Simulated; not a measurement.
# Property card for SrSi

All numbers below come from DFT PBE, scalar-relativistic, plane waves, PAW.

Plane waves to 420 eV, a k mesh through Γ of 10×10×10 on the computed 4-atom cell and Gaussian smearing (0.10 eV); no spin polarisation.

The structure is relaxed at this level of theory with its symmetry kept. Whether it is the stable form of this composition wasn't checked.

It takes space group Cmcm (No. 63, orthorhombic). The conventional cell has a = 4.816 Å, b = 11.381 Å, c = 4.048 Å, α = 90.00°, β = 90.00°, γ = 90.00°. Around Sr (site symmetry m2m) lie 7 Si at 3.26 to 3.38 Å. Si (site symmetry m2m) is surrounded by 2 Si at 2.49 Å.

- Volume per atom: 27.73 Å³
- Formation energy from the elements' standard states (uncorrected): -0.472 eV/atom
- Kohn–Sham band gap: none (metal)
- Density of states at the Fermi level: 1.39 states/eV per cell
- Bulk modulus: 43 GPa
- Its pressure derivative: 4.6
- Bader charges (e): Sr (2 in the cell) 1.22, Si (2 in the cell) -1.22

Time and hardware: 11 of the runs behind this took 1.4 s to 1.9 min of wall time each (median 89 s), on one thread (processor not recorded). For example: PBE fixed-volume relaxation (7 runs), 84 s to 1.7 min each; PBE cell relaxation, 1.9 min. This isn't a like-for-like benchmark. The program was a development build.
